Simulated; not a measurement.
# ZnS (Wurtzite-2H) (P6_3mc): notebook

The runs below take ZnS (Wurtzite-2H) through phonons, single point, equation of state, with PBE, RPBE.

All numbers are computed with an electronic-structure code; they aren't measurements. Logs are shortened: lines on timing, memory, paths and dates and some standing lists are left out, and cuts for length are marked.

**Experimental background.**

From a printed reference work, monograph, for a bulk crystal of ZnS at 4 K: band gap 3.911 eV (direct).

The results are compared with them further down.

### Step 1. The structure

It takes space group P6_3mc (No. 186, hexagonal). The conventional cell has a = 3.811 Å, b = 3.811 Å, c = 6.234 Å, α = 90.00°, β = 90.00°, γ = 120.00°. Around Zn (site symmetry 3m) lie 4 S at 2.31 to 2.40 Å. Around S (site symmetry 3m) lie 4 Zn at 2.31 to 2.40 Å.

### Step 2. Phonons, PBE

Input file input.yaml:

```yaml
crystal:
  lattice:
    - [3.811, 0.0, 0.0]
    - [-1.9055, 3.3004228138, 0.0]
    - [0.0, 0.0, 6.234]
  atoms:
    - { symbol: Zn, position: [0.6666666667, 0.3333333333, 0.5] }
    - { symbol: Zn, position: [0.3333333333, 0.6666666667, 0.0] }
    - { symbol: S, position: [0.6666666667, 0.3333333333, 0.885] }
    - { symbol: S, position: [0.3333333333, 0.6666666667, 0.385] }
hamiltonian:
  xc: pbe
  pseudopotentials: { kind: paw }
kpoints:
  mp_grid: { grid: [7, 7, 4] }
scf:
  occupations: { method: fixed }
phonons:
  method: dfpt
  dielectric: true
  rigid_motions: translations
```

Potentials or basis: built-in PAW.

Launch:

```
dft run input.yaml --threads 2 --pin off --max-ram 5120MiB --backend cpu --events-out ev --progress --plain --runs-dir out
```

Log:

```text
Warning: RAYON_NUM_THREADS=2 ignored (pool sized by the plan → 2); use --threads N
Engine: dft, aarch64-unknown-linux-gnu
Pseudopotentials: kind: paw
Pseudopotential: Zn, paw, valence charge 12, recommended cutoff 420 eV (normal), Zn.paw
Pseudopotential: S, paw, valence charge 6, recommended cutoff 420 eV (normal), S.paw
Functional definition: PBE
  parameter kappa = 0.804
  parameter beta = 0.06672455060314922
  exchange = pbe_x(kappa = kappa, mu = beta*pi^2/3)
  correlation = pbe_c(beta = beta)
Crystal: 4 atoms, lattice volume = 78.411 Å³
Basis set: ecut = 420 eV, 1521 PW (Γ), exchange–correlation on 54×54×96 points (8 copies of the dense FFT grid, shifted against one another)
Bands: 22, of which v1, the nominal top of the filled ones, is band 18 counted from 1 (17 counted from 0)
Symmetry: 12 space group operations
k-points: 60 of 196 (irreducible under 2 space group operations, time reversal used)
Non-local potential: Zn, projectors of the file, l = 0: 2, l = 1: 2, l = 2: 3, l = 3: 1
Non-local potential: S, projectors of the file, l = 0: 2, l = 1: 2, l = 2: 2
PAW form: soft (Blöchl's): semilocal exchange-correlation on the pseudo side does not see the compensation charge
PAW one-centre angular grid: Zn, 590 points (default); XC on 64 Gauss nodes
PAW one-centre angular grid: S, 110 points (default); XC on 64 Gauss nodes
Initial density: superposition of atomic densities (neutral atoms: chi_scale 0, normalization atom), corrected by the library's trained network
Initial wavefunctions: pseudopotential atomic-orbital guess
Functional: x = pbe(κ = 0.804, μ = 0.2195149727645171), c = pbe(β = 0.06672455060314922)
SCF iter   1: F=—  HF=-8445.419340 eV  |F-HF|=—  |Δ(HF+E_count)|=         —  Δρ=4.96e-4  dr2=1.60e-4  ethr=1.77e-3  ⟨swp⟩=5.2  Hψ=5670  notcnv=0  defer=120
preconditioner: auto → Resta (q_TF=auto, 2.396 Å⁻¹)  ε∞=6.6  [insulator: Δε(μ)=2.242 eV  Ē_g=10.669 eV  n_scr=22 (ndim 8)  ℏωp=25.2 eV  f_vac=0.041  ε∞_Penn≈6.6]
SCF iter   2: F=—  HF=-8445.419620 eV  |F-HF|=—  |Δ(HF+E_count)|=   2.80e-4  Δρ=4.18e-4  dr2=1.09e-4  ethr=4.43e-7  ⟨swp⟩=2.6  Hψ=3119  notcnv=0  defer=120
SCF iter   3: F=—  HF=-8445.419702 eV  |F-HF|=—  |Δ(HF+E_count)|=   8.13e-5  Δρ=1.27e-4  dr2=1.02e-5  ethr=3.04e-7  ⟨swp⟩=2.0  Hψ=2294  notcnv=0  defer=120
[... 3 lines left out ...]
SCF iter   7: F=—  HF=-8445.419711 eV  |F-HF|=—  |Δ(HF+E_count)|=   2.47e-8  Δρ=2.74e-6  dr2=5.35e-9  ethr=2.59e-10  ⟨swp⟩=2.9  Hψ=2534  notcnv=0
SCF iter   8: F=—  HF=-8445.419711 eV  |F-HF|=—  |Δ(HF+E_count)|=  7.06e-10  Δρ=6.95e-7  dr2=4.40e-10  ethr=1.49e-11  ⟨swp⟩=2.9  Hψ=2523  notcnv=0
SCF iter   9: F=-8445.419711 eV  HF=-8445.419711 eV  |F-HF|=1.09e-11  |Δ(HF+E_count)|=  7.28e-11  Δρ=1.81e-7  dr2=1.63e-11  ethr=1.00e-12  ⟨swp⟩=7.2  Hψ=7996  notcnv=0
SCF 1 converged in 9 iterations: F = -8445.419711 eV  dr2 = 1.63e-11
NSCF: frozen V_eff on 6 k-points
DFPT response loops at Γ: preconditioner auto → Resta (q_TF=auto, 2.396 Å⁻¹)  ε∞=5.2 (no band partly filled); β = 1.00, the filter's whole step (`scf.mixing.beta` (0.50) is not read by the response loops at its default; to damp them type it under 1.00, their step now; it binds the ground state too); Broyden in place of MSR1
── the response to a field inside a basis, on 10×10×6 k-points: an SCF that follows is theirs, and a resumed run solves both again ──
Bands: 19, of which v1, the nominal top of the filled ones, is band 18 counted from 1 (17 counted from 0)
k-points: 90 of 600 (irreducible under 4 space group operations, time reversal used)
[... 2 lines left out ...]
Eigensolver: Dense (90 Hₖ)
[... 6 lines left out ...]
SCF 1 converged in 5 iterations: F = -8445.416551 eV  dr2 = 1.77e-9
DFPT response loops at Γ: preconditioner auto → Resta (q_TF=auto, 2.396 Å⁻¹)  ε∞=4.8 (no band partly filled); β = 1.00, the filter's whole step (`scf.mixing.beta` (0.50) is not read by the response loops at its default; to damp them type it under 1.00, their step now; it binds the ground state too); Broyden in place of MSR1
WARN: field response: ε∞ stands inside a basis, on 10×10×6 points; the force constants stand on the 7×7×4 k-mesh, whose period is 10.43 times the interband length at k = (0.0000, 0.0000, 0.0000), direct gap 2.247 eV, under 14: take them and everything formed from them as unconverged, and compare with a denser kpoints.mp_grid
SCF converged after 9 iterations
Free energy (F): -8445.419711 eV
Harris-Foulkes:  -8445.419711 eV  (|F-HF|=1.09e-11)
Internal energy: -8445.419711 eV  (E = F + TS)
E sigma→0 (E₀):  -8445.419711 eV
Fermi energy:    5.866356 eV
--- Per-component energies (eV) ---
  E_band       = 12.314386
  E_kinetic    = 477.247248
  E_local      = -4081.375439  (includes V_loc(G=0)·N_el)
  E_nonlocal   = 1285.435133
  E_hartree    = 1707.474751
  E_xc         = -469.098327
  E_vxc        = -279.503919  (∫ρ·V_xc dr)
  E_paw        = -4856.938917  (= ΣΔE_a)
  E_vpaw       = -804.437290  (= ΣTr[D̂ρ^β])
  E_aug_tail   = -0.000743  (compensation charges beyond the density's cutoff)
  E_ewald      = -2508.163419
  E_smearing   = -0.000000  (= −TS)
  E_closure    = 0.000000  (closes the sum)
  Σ components = -8445.419711   (vs F -8445.419711, Δ=0.00e0)
--- Band table (eV; the first three rows and the last of 60) ---
  k-point 0: bands = ["-7.3302", "-6.4060", "-0.4999", "-0.4999", "-0.4353", "-0.4353", "-0.4266", "-0.0180", "-0.0180", "0.0619", "0.0619", "0.2205", "0.7009", "5.0091", "5.0091", "5.8556", "5.8556", "5.8664", "8.1138", "8.8582", "12.1425", "12.1425"]
  k-point 1: bands = ["-7.2127", "-6.5628", "-0.4938", "-0.4938", "-0.4483", "-0.4483", "-0.4323", "-0.1858", "-0.0035", "-0.0035", "0.0530", "0.0530", "1.6042", "4.7816", "5.1245", "5.1245", "5.7220", "5.7220", "8.9907", "9.0230", "12.1082", "12.2298"]
  k-point 2: bands = ["-6.9070", "-6.9070", "-0.4744", "-0.4744", "-0.4744", "-0.4744", "-0.3985", "-0.3985", "0.0274", "0.0274", "0.0274", "0.0274", "3.1081", "3.1081", "5.4142", "5.4142", "5.4142", "5.4142", "9.3741", "9.3741", "12.5692", "12.5692"]
  k-point 59: bands = ["-6.4950", "-6.1499", "-0.4449", "-0.3812", "-0.3306", "-0.2684", "-0.2231", "-0.1671", "-0.0093", "0.0194", "0.0857", "0.2651", "1.3263", "2.0970", "3.1672", "3.5087", "4.3474", "4.8685", "10.0320", "10.7604", "11.5533", "12.0723"]
--- Phonons (Γ-DFPT): 4 representative perturbations + reference, on 60 of 196 k-points (Σ response iterations 15) ---
  k mesh reduced under 2 symmetry operations, with k and −k counted as one. Each operation leaves every solved perturbation unchanged. A smaller set is not considered because the run solves the response to a homogeneous field
  ASR residual: 5.816e-5 → 0.000e0 eV/Å²; symmetrization residual: 3.651e-5 eV/Å²
  ASR residual per site (eV/Å²): 3.08e-5 3.08e-5 5.82e-5 5.82e-5
  Γ frequencies (cm⁻¹): 0.00 0.00 0.00 73.52 73.52 178.08 232.19 294.75 294.75 299.68 299.68 310.53
  ε∞ (high-frequency dielectric tensor):
        5.841614     0.000000    -0.000000
        0.000000     5.841614     0.000000
       -0.000000     0.000000     5.902111
  ε⁰ (static dielectric tensor: ions relaxed, cell fixed):
        8.350211     0.000000     0.000000
       -0.000000     8.350211    -0.000000
        0.000000    -0.000000    10.411322
  ε⁰ − ε∞ (ionic part):
        2.508597    -0.000000     0.000000
       -0.000000     2.508597    -0.000000
        0.000000    -0.000000     4.509211
  softest optical mode at Γ: 73.52 cm⁻¹; the repairs (sum rule, projections) moved no ω² at Γ by more than (2.05 cm⁻¹)²
  Born effective charges Z* (e; rows j = field, columns β = displacement):
    site 0:
         1.93273   -0.00000   -0.00000
         0.00000    1.93273   -0.00000
        -0.00000   -0.00000    2.04122
    site 1:
         1.93273    0.00000    0.00000
        -0.00000    1.93273    0.00000
         0.00000    0.00000    2.04122
    site 2:
        -1.93273    0.00000   -0.00000
         0.00000   -1.93273   -0.00000
        -0.00000   -0.00000   -2.04122
    site 3:
        -1.93273    0.00000    0.00000
         0.00000   -1.93273    0.00000
         0.00000    0.00000   -2.04122
  Z* charge neutrality: 2.202e-3 e pre-enforcement
  solved inside a basis spanned on kpoints, on 10×10×6 k-points, its susceptibility summed on 14×14×8: ε∞ is read to err by 1.8e-2, Z* by 1.3e-2 e (field_mesh: kpoints solves on kpoints); Z* is corrected for what the basis lacks
  optical modes at Γ without the LO–TO term, one row a degenerate level:
      ω (cm⁻¹)  modes    IR ((D/Å)²/amu)
         73.52      2             0.0000
        178.08      1             0.0000
        232.19      1             8.9372
        294.75      2            16.0249
        299.68      2             0.0000
        310.53      1             0.0000
  optical modes at Γ + LO–TO along q̂ = [1.0000, 0.0000, 0.0000]:
      ω (cm⁻¹)  modes    IR ((D/Å)²/amu)
         73.52      2             0.0000
        178.08      1             0.0000
        232.19      1             8.9372
        294.75      1             8.0124
        299.68      2             0.0000
        310.53      1             0.0000
        352.40      1             8.0124
  optical modes at Γ + LO–TO along q̂ = [0.0000, 1.0000, 0.0000]:
      ω (cm⁻¹)  modes    IR ((D/Å)²/amu)
         73.52      2             0.0000
        178.08      1             0.0000
        232.19      1             8.9372
        294.75      1             8.0124
        299.68      2             0.0000
        310.53      1             0.0000
        352.40      1             8.0124
  optical modes at Γ + LO–TO along q̂ = [0.0000, 0.0000, 1.0000]:
      ω (cm⁻¹)  modes    IR ((D/Å)²/amu)
         73.52      2             0.0000
        178.08      1             0.0000
        294.75      2            16.0249
        299.68      2             0.0000
        308.38      1             8.9372
        310.53      1             0.0000
```

It took 1.7 min on 2 threads of Arm Neoverse V1, shared host; peak memory 0.85 GiB.

Results:

* Free energy: -8445.4197 eV
* Band gap on the k mesh: 2.25 eV, direct
* Electronic dielectric tensor (diagonal): 5.84, 5.84, 5.90
* Born charges (mean of the diagonal): Zn +1.97; S -1.97 e
* Highest phonon frequency at Γ, LO-TO splitting left out: 311 cm⁻¹
* Static dielectric tensor (diagonal): 8.35, 8.35, 10.41

Levels at points of the mesh, in eV from the valence-band top:
```
            k point  band 15  band 16  band 17  band 18  band 19  band 20  band 21  band 22
 (0.00, 0.00, 0.00)    -0.86    -0.01    -0.01     0.00     2.25     2.99     6.28     6.28
(0.00, 0.00, -0.50)    -0.45    -0.45    -0.45    -0.45     3.51     3.51     6.70     6.70
```

Phonon frequencies in cm⁻¹ (negative: imaginary):
```tsv
q point	frequencies
(0.000, 0.000, 0.000)	0 0 0 74 74 178 232 295 295 300 300 311
```

Electronic dielectric tensor:
```
5.84 0.00 0.00
0.00 5.84 0.00
0.00 0.00 5.90
```

Born effective charge tensors (e):
atom 1, Zn
```
1.93 0.00 0.00
0.00 1.93 0.00
0.00 0.00 2.04
```
atom 2, Zn
```
1.93 0.00 0.00
0.00 1.93 0.00
0.00 0.00 2.04
```
atom 3, S
```
-1.93  0.00  0.00
 0.00 -1.93  0.00
 0.00  0.00 -2.04
```
atom 4, S
```
-1.93  0.00  0.00
 0.00 -1.93  0.00
 0.00  0.00 -2.04
```

Static dielectric tensor, electrons and zone-centre modes:
```
 8.35  0.00  0.00
 0.00  8.35  0.00
 0.00  0.00 10.41
```

Caveat: odd divisions of the mesh miss points on the zone boundary, where band edges often lie, so the gap on the mesh can be too wide.

### Step 3. Single point, RPBE, 18.43 Å³/atom (volume scaled by 0.94)

Input file input.yaml:

```yaml
crystal:
  lattice:
    - [3.7332026603, 0.0, 0.0]
    - [-1.8666013302, 3.2330483413, 0.0]
    - [0.0, 0.0, 6.1067398017]
  atoms:
    - { symbol: Zn, position: [0.6666666667, 0.3333333333, 0.5] }
    - { symbol: Zn, position: [0.3333333333, 0.6666666667, 0.0] }
    - { symbol: S, position: [0.6666666667, 0.3333333333, 0.885] }
    - { symbol: S, position: [0.3333333333, 0.6666666667, 0.385] }
hamiltonian:
  xc: rpbe
  pseudopotentials: { kind: paw }
kpoints:
  mp_grid: { grid: [8, 8, 5] }
scf:
  occupations: { method: fermi_dirac, width: 0.05 }
output:
  forces: true
  stress: true
  eigenvalues: true
```

Potentials or basis: built-in PAW.

Launch:

```
dft run input.yaml --threads 2 --pin off --max-ram 5120MiB --backend cpu --events-out ev --progress --plain --runs-dir out
```

It took 2.7 s on 2 threads of Arm Neoverse V1, shared host; peak memory 0.32 GiB.

Results (log left out):

| Property | Result |
| --- | --- |
| Free energy | -8462.9286 eV |
| Pressure | 10.8 GPa |
| Largest force | 0.406 eV/Å |
| Band gap on the k mesh | 2.71 eV, direct |

Caveat: odd divisions of the mesh miss points on the zone boundary, where band edges often lie, so the gap on the mesh can be too wide; the PAW data sets come from PBE, with cores solved anew for the run's functional, which leaves a small shift of forces and pressure.

### Step 4. Single point, RPBE, 18.82 Å³/atom (volume scaled by 0.96)

input.yaml, as its differences from that of step 3:

```diff
@@ -2,5 +2,5 @@
   lattice:
-    - [3.7332026603, 0.0, 0.0]
-    - [-1.8666013302, 3.2330483413, 0.0]
-    - [0.0, 0.0, 6.1067398017]
+    - [3.7594936861, 0.0, 0.0]
+    - [-1.8797468431, 3.2558170375, 0.0]
+    - [0.0, 0.0, 6.1497464286]
   atoms:
```

Launch:

```
dft run input.yaml --threads 2 --pin off --max-ram 5120MiB --backend cpu --events-out ev --progress --plain --runs-dir out
```

It took 2.7 s on 2 threads of Arm Neoverse V1, shared host; peak memory 0.32 GiB.

Results (log left out):

```
Free energy            : -8463.0233 eV
Pressure               : 8.6 GPa
Largest force          : 0.378 eV/Å
Band gap on the k mesh : 2.61 eV, direct
```

Caveat: odd divisions of the mesh miss points on the zone boundary, where band edges often lie, so the gap on the mesh can be too wide; the PAW data sets come from PBE, with cores solved anew for the run's functional, which leaves a small shift of forces and pressure.

### Step 5. Single point, RPBE, 19.21 Å³/atom (volume scaled by 0.98)

input.yaml, as its differences from that of step 4:

```diff
@@ -2,5 +2,5 @@
   lattice:
-    - [3.7594936861, 0.0, 0.0]
-    - [-1.8797468431, 3.2558170375, 0.0]
-    - [0.0, 0.0, 6.1497464286]
+    - [3.7854220481, 0.0, 0.0]
+    - [-1.8927110241, 3.2782716577, 0.0]
+    - [0.0, 0.0, 6.1921598132]
   atoms:
```

Launch:

```
dft run input.yaml --threads 2 --pin off --max-ram 5120MiB --backend cpu --events-out ev --progress --plain --runs-dir out
```

It took 2.7 s on 2 threads of Arm Neoverse V1, shared host; peak memory 0.32 GiB.

Results (log left out):

```yaml
Free_energy: -8463.0980 eV
Pressure: 6.7 GPa
Largest_force: 0.351 eV/Å
Band_gap_on_the_k_mesh: 2.52 eV, direct
```

Caveat: odd divisions of the mesh miss points on the zone boundary, where band edges often lie, so the gap on the mesh can be too wide; the PAW data sets come from PBE, with cores solved anew for the run's functional, which leaves a small shift of forces and pressure.

### Step 6. Single point, RPBE, 19.60 Å³/atom

input.yaml, as its differences from that of step 5:

```diff
@@ -2,5 +2,5 @@
   lattice:
-    - [3.7854220481, 0.0, 0.0]
-    - [-1.8927110241, 3.2782716577, 0.0]
-    - [0.0, 0.0, 6.1921598132]
+    - [3.811, 0.0, 0.0]
+    - [-1.9055, 3.3004228138, 0.0]
+    - [0.0, 0.0, 6.234]
   atoms:
```

Potentials or basis: built-in PAW.

Launch:

```
dft run input.yaml --threads 2 --pin off --max-ram 5120MiB --backend cpu --events-out ev --progress --plain --runs-dir out
```

Run time: 2.8 s. Hardware: 2 threads of Arm Neoverse V1, shared host; peak memory 0.32 GiB.

It converged, with:

```
Free energy            : -8463.1548 eV
Pressure               : 4.9 GPa
Largest force          : 0.326 eV/Å
Band gap on the k mesh : 2.42 eV, direct
```

Caveat: odd divisions of the mesh miss points on the zone boundary, where band edges often lie, so the gap on the mesh can be too wide; the PAW data sets come from PBE, with cores solved anew for the run's functional, which leaves a small shift of forces and pressure.

### Step 7. Single point, RPBE, 19.99 Å³/atom (volume scaled by 1.02)

input.yaml, as its differences from that of step 6:

```diff
@@ -2,5 +2,5 @@
   lattice:
-    - [3.811, 0.0, 0.0]
-    - [-1.9055, 3.3004228138, 0.0]
-    - [0.0, 0.0, 6.234]
+    - [3.8362391461, 0.0, 0.0]
+    - [-1.9181195731, 3.3222805555, 0.0]
+    - [0.0, 0.0, 6.2752859714]
   atoms:
@@ -21 +21,5 @@
   eigenvalues: true
+  write_density: true
+  write_potential: true
+  elf: true
+  volumetric_format: npy
```

Launch:

```
dft run input.yaml --threads 2 --pin off --max-ram 5120MiB --backend cpu --events-out ev --progress --plain --runs-dir out
```

Wall time 3.8 s (2 threads of Arm Neoverse V1, shared host); peak memory 0.33 GiB.

The run converged. Its results:

- Free energy: -8463.1953 eV
- Pressure: 3.4 GPa
- Largest force: 0.302 eV/Å
- Band gap on the k mesh: 2.33 eV, direct

Caveat: odd divisions of the mesh miss points on the zone boundary, where band edges often lie, so the gap on the mesh can be too wide; the PAW data sets come from PBE, with cores solved anew for the run's functional, which leaves a small shift of forces and pressure.

### Step 8. Single point, RPBE, 20.39 Å³/atom (volume scaled by 1.04)

input.yaml, as its differences from that of step 7:

```diff
@@ -2,5 +2,5 @@
   lattice:
-    - [3.8362391461, 0.0, 0.0]
-    - [-1.9181195731, 3.3222805555, 0.0]
-    - [0.0, 0.0, 6.2752859714]
+    - [3.861150488, 0.0, 0.0]
+    - [-1.930575244, 3.3438544104, 0.0]
+    - [0.0, 0.0, 6.3160357234]
   atoms:
```

Launch:

```
dft run input.yaml --threads 2 --pin off --max-ram 5120MiB --backend cpu --events-out ev --progress --plain --runs-dir out
```

It took 3.9 s on 2 threads of Arm Neoverse V1, shared host; peak memory 0.34 GiB.

It converged, with:

```yaml
Free_energy: -8463.2213 eV
Pressure: 2.0 GPa
Largest_force: 0.281 eV/Å
Band_gap_on_the_k_mesh: 2.24 eV, direct
```

Caveat: odd divisions of the mesh miss points on the zone boundary, where band edges often lie, so the gap on the mesh can be too wide; the PAW data sets come from PBE, with cores solved anew for the run's functional, which leaves a small shift of forces and pressure.

### Step 9. Single point, RPBE, 20.78 Å³/atom (volume scaled by 1.06)

input.yaml, as its differences from that of step 8:

```diff
@@ -2,5 +2,5 @@
   lattice:
-    - [3.861150488, 0.0, 0.0]
-    - [-1.930575244, 3.3438544104, 0.0]
-    - [0.0, 0.0, 6.3160357234]
+    - [3.8857444663, 0.0, 0.0]
+    - [-1.9428722331, 3.3651534204, 0.0]
+    - [0.0, 0.0, 6.356266335]
   atoms:
@@ -21,5 +21 @@
   eigenvalues: true
-  write_density: true
-  write_potential: true
-  elf: true
-  volumetric_format: npy
```

Potentials or basis: built-in PAW.

Launch:

```
dft run input.yaml --threads 2 --pin off --max-ram 5120MiB --backend cpu --events-out ev --progress --plain --runs-dir out
```

Run time: 2.9 s. Hardware: 2 threads of Arm Neoverse V1, shared host; peak memory 0.33 GiB.

It converged, with:

```
Free energy            : -8463.2340 eV
Pressure               : 0.7 GPa
Largest force          : 0.260 eV/Å
Band gap on the k mesh : 2.15 eV, direct
```

Caveat: odd divisions of the mesh miss points on the zone boundary, where band edges often lie, so the gap on the mesh can be too wide; the PAW data sets come from PBE, with cores solved anew for the run's functional, which leaves a small shift of forces and pressure.

### Step 10. Equation of state, RPBE

No new run: the results of the series are fitted here.

What came out:

```yaml
Equilibrium_volume: "21.00 Å³/atom (rough: see the caveat)"
Bulk_modulus_at_fixed_shape_and_positions: 62 GPa (rough)
```

Energy against volume, from the lowest point:
| volume (Å³/atom) | energy (meV/atom) |
| --- | --- |
| 18.427 | 76.34 |
| 18.819 | 52.68 |
| 19.211 | 33.99 |
| 19.603 | 19.80 |
| 19.995 | 9.66 |
| 20.387 | 3.18 |
| 20.779 | 0.00 |

Caveat: the potentials were made for another functional, which shifts forces and pressure; the minimum lies near or beyond the end of the volumes run; the cell was scaled at fixed shape and fractional positions, which overstates the stiffness of a crystal with free parameters, most of all of layers and chains.

### Step 11. Comparison with measurements

Step 2. A measured gap of ZnS is 3.911 eV (direct; 4 K; a printed reference work, monograph); the calculated 2.25 eV misses it by -1.66 eV. The value is that of PBE, without temperature or zero-point motion. Semilocal functionals fall short of measured gaps as a rule.
